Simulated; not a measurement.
GdZn:

```
Gd Zn
1.0
     3.61800    0.00000    0.00000
     0.00000    3.61800    0.00000
     0.00000    0.00000    3.61800
Gd Zn
1 1
Direct
  0.00000 0.00000 0.00000
  0.50000 0.50000 0.50000
```

Base run:

```yaml
Program: an electronic-structure code
Functional: PBEsol
Potentials_or_basis: built-in PAW
Cutoff: "420 eV (not typed: the program's choice for these potentials)"
k_mesh: 7 × 7 × 7
Occupations: fermi-dirac, width 0.05 eV
Spin: no spin polarisation
```

Its results: band gap on the k mesh none (metal or under the smearing width); pressure -4.1 GPa.

Q: The run is repeated on the same cell with these changes: spin from no spin polarisation to collinear spin, ferromagnetic start. What comes out?

A: Band gap on the k mesh none (metal or under the smearing width); pressure -3.7 GPa; net moment 7.43 μB per cell; site moments Gd +7.12; Zn +0.03 μB.

Caveats: without U or exact exchange the f levels are misplaced, which can close gaps and shift moments and volumes; the PAW data sets come from PBE, with cores solved anew for the run's functional, which leaves a small shift of forces and pressure; spin-orbit coupling is left out, which moves the levels of the heavy elements (some runs).

Timing: of two timed runs behind this (PBEsol single point; inputs of 2 atoms), the shorter took 1.1 s of wall time and the longer 3.4 s, on 2 threads of Arm Neoverse V2. Launch command: `dft run input.yaml --threads 2 --pin off --max-ram 5632MiB --backend cpu --events-out ev --progress --plain --runs-dir out`. The hosts were shared with other jobs. The program was a development build.
